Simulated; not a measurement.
Crystal: LaTe.

```
La Te
1.0
     0.00000    3.21800    3.21800
     3.21800    0.00000    3.21800
     3.21800    3.21800    0.00000
La Te
1 1
Cartesian
  0.0000 0.0000 0.0000
  3.2180 3.2180 3.2180
```

| Item | Value |
| --- | --- |
| Program | unnamed code |
| Task | relaxation of cell and atoms |
| Functional | revPBE |
| Potentials or basis | built-in PAW |
| Cutoff | 420 eV (not typed: the program's choice for these potentials) |
| k mesh | 7 × 7 × 7 |
| Occupations | fermi-dirac, width 0.05 eV |
| Spin | no spin polarisation |

At the start: volume 33.32 Å³/atom.

Problem. How do energy, volume and symmetry change on relaxing?

Solution. It ends after 5 steps and the volume is 34.83 Å³/atom (+4.5 %); space group Fm-3m (No. 225, to 0.05 Å).

Step by step:
| step | energy change (eV) | largest force (eV/Å) | volume (Å³) |
| --- | --- | --- | --- |
| 1 | 0.0000 | 0.0000 | 66.65 |
| 2 | -0.0129 | 0.0000 | 71.72 |
| 3 | -0.0222 | 0.0000 | 69.82 |
| 4 | -0.0222 | 0.0000 | 69.65 |
| 5 | -0.0225 | 0.0000 | 69.65 |

Final structure:
```
La Te
1.0
     0.00000    3.26562    3.26562
     3.26562    0.00000    3.26562
     3.26562    3.26562    0.00000
La Te
1 1
Cartesian
  0.0000 0.0000 0.0000
  3.2656 3.2656 3.2656
```

Caveat: the plane-wave basis is chosen anew once the cell has moved, so the energies of steps on either side of that aren't comparable; the PAW data sets come from PBE, with cores solved anew for the run's functional, which leaves a small shift of forces and pressure.

Run time: the revPBE cell relaxation behind this (2 atoms in its input) took 4.5 s of wall time on 2 threads of Intel Xeon Platinum 8375C (Ice Lake), with a peak memory of 0.43 GiB. Launch command: `dft run input.yaml --threads 2 --pin off --max-ram 5632MiB --backend cpu --events-out ev --progress --plain --runs-dir out`. The host was shared, so the time is rough. The program was a development build.
